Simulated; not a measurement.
## MnFeAs (P4/nmm): electronic heat capacity from the density of states

The calculation used DFT PBE, scalar-relativistic, plane waves, PAW.

Plane waves to 420 eV, a k mesh through Γ of 10×10×6 on the computed 6-atom cell and Gaussian smearing (0.10 eV); collinear spin from starting moments 3.6 3.6 -1.41 -1.41 0 0 μB.

Relaxed cell: P4/nmm, a = 3.654 Å, b = 3.654 Å, c = 6.099 Å, α = 90.00°, β = 90.00°, γ = 90.00°, 6 atoms in the primitive cell. Whether it is the stable form of this composition wasn't checked.

The density of states at the Fermi level is 3.770 states/eV in the cell of 6 atoms (2 formula units; both spins, tetrahedra on a 15×15×9 mesh). The run ends with a moment of 4.21 μB a cell (largest on a site 3.27 μB), and the figure is for this state; a paramagnetic sample can have a quite different one. Another magnetic order, if the compound takes it, can change N(E_F) and the shape of the cell a good deal, and may open a gap, where γ is close to zero.

Task: What Sommerfeld coefficient does this give?

Result: Per formula unit N(E_F) = 1.885 states/eV. γ = (π²/3) k_B² N(E_F) N_A = 2.357 mJ/(mol K²) per state/eV, so γ = 4.4 mJ/(mol K²), a mole of formula units. This is the bare band result: a measured γ of the same phase and magnetic order is as a rule larger by a factor 1 + λ from phonons and spin fluctuations. N(E_F) at one energy is sensitive to the mesh where the density of states has sharp peaks.

Only this magnetic start was tried.

Cost: a run of the calculation behind this (6 atoms in its input, 2 SCF iterations) took 3 min of wall time on one thread of Arm Neoverse V2, with a peak memory of 0.95 GiB. The command was `dft run input.yaml --threads 1 --pin off --max-ram 2560MiB --backend cpu --events-out ev --progress --plain --runs-dir out`. The host was shared, so the time is rough. The program was a development build.
